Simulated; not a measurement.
Level of theory: DFT PBE, scalar-relativistic, plane waves, PAW. All cells share a 420 eV cutoff and Γ-centred k meshes spaced at most about 0.3 Å⁻¹ (about 0.25 or finer for metals, 2π included). No spin polarisation.

These are static total energies at zero pressure.

**Question.** Order these relaxed structures of Ba₃N by energy, lowest first, with the energy over the lowest of them.
A.

```cif
data_structure
_symmetry_space_group_name_H-M 'P6/mmm'
_symmetry_Int_Tables_number 191
_cell_length_a 5.5822
_cell_length_b 5.5822
_cell_length_c 5.3805
_cell_angle_alpha 90.000
_cell_angle_beta 90.000
_cell_angle_gamma 120.000
_cell_volume 145.20
loop_
_atom_site_label
_atom_site_type_symbol
_atom_site_symmetry_multiplicity
_atom_site_Wyckoff_symbol
_atom_site_fract_x
_atom_site_fract_y
_atom_site_fract_z
_atom_site_occupancy
Ba1 Ba 1 b 0.00000 0.00000 0.50000 1
Ba2 Ba 2 c 0.33333 0.66667 0.00000 1
N1 N 1 a 0.00000 0.00000 0.00000 1
```

B.

```cif
data_structure
_symmetry_space_group_name_H-M 'P6_3/mcm'
_symmetry_Int_Tables_number 193
_cell_length_a 7.7112
_cell_length_b 7.7112
_cell_length_c 7.0359
_cell_angle_alpha 90.000
_cell_angle_beta 90.000
_cell_angle_gamma 120.000
_cell_volume 362.33
loop_
_atom_site_label
_atom_site_type_symbol
_atom_site_symmetry_multiplicity
_atom_site_Wyckoff_symbol
_atom_site_fract_x
_atom_site_fract_y
_atom_site_fract_z
_atom_site_occupancy
Ba1 Ba 6 g 0.00000 0.73004 0.75000 1
N1 N 2 b 0.00000 0.00000 0.50000 1
```

**Answer.** B (0 meV/atom), A (571 meV/atom). Forms: B P6_3/mcm; A Li3N type, P6/mmm. Counting Ba atoms around N (those within 1.25 times the shortest such distance or 1.15 times the sum of covalent radii; a plus sign parts nearer from farther groups): B has N 6; A has N 2+6. Origin: A, invented; B, reached from a Materials Project cell.

In P6/mmm an odd number of electrons in the primitive cell allows no gap without spin; a larger cell or a magnetic state could open one. A magnetic state wasn't ruled out in cells without spin, among them P6_3/mcm, P6/mmm. Cells relaxed within their symmetry can be saddle points. Some structure types and database cells were kept out of the candidates from the start, so a known form may be missing.
